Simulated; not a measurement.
**CaF2: strain energy, fitted**

CaF2, Pnma, a = 5.796 Å, b = 3.479 Å, c = 6.836 Å. This isn't the usual stable structure of the compound. The program: LDA, PAW, 420 eV, Γ-centred 4×8×4 mesh on 12 atoms, Gaussian smearing 0.02 eV; no spin polarisation. Series: uniaxial strain along c, with a, b and atoms relaxed; x is the strain in per cent. y is the free energy over the unstrained cell, V0 = 11.485 Å³/atom.

```tsv
x (%)	y (meV/atom)
-4.0	8.28
-2.0	?
0.0	0.00
2.0	1.94
4.0	7.41
```

Q: Fit y = c2 x² + c3 x³ to the other rows, turn c2 into a modulus, and predict the missing energy.

A: Least squares on the rows shown. y = 0.4906 x² − 0.006766 x³. In eV per unit strain² c2 is 4.906; this is Young's modulus along the axis (E = ½ Y V0 ε²): 2 × 4.906 × 160.2 / (11.485) = 137 GPa. At x = -2.0 the fit asked for gives 2.02 meV/atom. The run gave 2.05 meV/atom, so the fit is 0.03 meV/atom too low, within twice the rms miss on the fitted rows (0.02 meV/atom).

Cost: 5 runs of about 8 core-minutes in all, on Oxide Virtual Turin-like Processor (Zen 5) (shared hosts).